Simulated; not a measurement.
Computed with DFT PBE, scalar-relativistic, plane waves, PAW. Settings: cutoff 420 eV, Γ-centred meshes spaced at most about 0.3 Å⁻¹, and about 0.25 Å⁻¹ or finer for metals (2π included), Gaussian smearing. No spin polarisation.

Each guess is relaxed in cell and atoms at zero pressure, on a coarse mesh first where it starts far from rest and then on a converged one. The steps can't lower the symmetry of the start, but it can rise. Energies are static (0 K, no zero-point motion).

Two unrelaxed guesses for BW₂:

Guess 1.

```xyz
6
Lattice="4.7765 0.0000 0.0000 -2.3883 4.1366 0.0000 0.0000 0.0000 4.9813" Properties=species:S:1:pos:R:3 pbc="T T T"
B     0.0000    2.7577    0.5202
B     2.3883    1.3788    4.4611
W     2.3883    0.0000    2.4906
W    -1.1941    2.0683    2.4906
W     1.1941    2.0683    2.4906
W     0.0000    0.0000    2.4906
```

Guess 2.

```xyz
6
Lattice="-2.5345 2.5643 3.7546 2.5345 -2.5643 3.7546 2.5345 2.5643 -3.7546" Properties=species:S:1:pos:R:3 pbc="T T T"
B     4.1253    0.0000    0.0000
B     0.9437    0.0000    0.0000
W     1.2672    1.2821   -1.8773
W    -1.2672    1.2821    1.8773
W     1.2672   -1.2821    1.8773
W     1.2672    1.2821    1.8773
```

**Question.** Where do they end, and which end is lower?

**Answer.** Guess 1 ends lower, by 0.61 eV/atom. Guess 1: P-3m1 at 16.4 Å³/atom → P6/mmm at 14.3 Å³/atom; Guess 2: Immm at 16.3 Å³/atom → Immm at 15.7 Å³/atom. Counting B atoms around W (those within 1.25 times the shortest such distance or 1.15 times the sum of covalent radii; the shortest distance is added where it is long for a bond; a slash parts the counts of unlike sites), the end of guess 1 has W 4/12 from 3.6 Å and the end of guess 2 has W 2. The end of guess 2 holds B–B pairs (shortest 1.82 Å); in the end of guess 1 the shortest B–B distance is 2.98 Å. End of guess 1. Conventional cell: a = 5.758 Å, c = 2.979 Å. B has 6 W at 2.23 Å; W on a site of symmetry mmm has 4 B at 2.23 Å and 8 W at 2.88–2.98 Å; W on a site of symmetry 6/mmm is surrounded by 8 W at 2.88–2.98 Å. End of guess 2. Conventional cell: a = 5.247 Å, b = 5.455 Å, c = 6.570 Å. Around B lie 1 B at 1.82 Å and 4 W at 2.17 Å; W is surrounded by 2 B at 2.17 Å, 4 W at 2.62–2.73 Å, 2 B at 3.08 Å and 2 W at 3.29 Å.

Ends held by symmetry can be saddle points. Neither end is the lowest form computed: that has space group I4/mcm (No. 140), is reached from a cell as deposited in COD and lies 0.91 eV/atom below the better end. Even the lowest of the cells shown lies +0.64 eV/atom against the elements. Spin–orbit coupling, which can matter for W, is left out. Some candidate types were left out of the draw beforehand, so a known form may be missing.
